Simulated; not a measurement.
Runs of the program on RuPbO3. It takes space group Pm-3m (No. 221, cubic). The conventional cell has a = 4.000 Å, b = 4.000 Å, c = 4.000 Å, α = 90.00°, β = 90.00°, γ = 90.00°. Around Pb (site symmetry m-3m) lie 12 O at 2.83 Å. Ru (site symmetry m-3m) is surrounded by 6 O at 2.00 Å. O (site symmetry 4/mmm) has 2 Ru at 2.00 Å as nearest neighbours. The cell comes from a database or a generator and needn't be the stable form of this composition.

```csv
level,cutoff (eV),gap on the mesh (eV),pressure (GPa)
r2SCAN,500,none,-7.4
revPBE,420,none,(a)
RPBE,420,none,1.8
BLYP,420,none,4.3
PBEsol,420,none,(b)
```

Alike in all rows: task band structure; potentials or basis built-in PAW; no spin polarisation; cell as given; k mesh 5 × 5 × 5; smearing fermi-dirac 0.05 eV.

**Question.** Estimate the missing entries.

**Answer.** (a) 0.6; (b) -9.5.

Caveats: spin-orbit coupling is left out, which moves the levels of the heavy elements; the PAW data sets come from PBE, with cores solved anew for the run's functional, which leaves a small shift of forces and pressure.

A k mesh can miss the band edges, and the runs leave out spin-orbit coupling on Pb, Ru.

A gap of «none» marks a metal or a gap under the smearing width.

Runs at the PBE level aren't shown here.

Wall times with 5 atoms in the input: PBEsol band structure, 4 s; revPBE band structure, 4 s; RPBE band structure, 4 s; BLYP band structure, 5.9 s; r2SCAN band structure, 7 s. They ran on 2 threads of Arm Neoverse V1. This isn't a like-for-like benchmark. The hosts were shared, and the program was a development build.
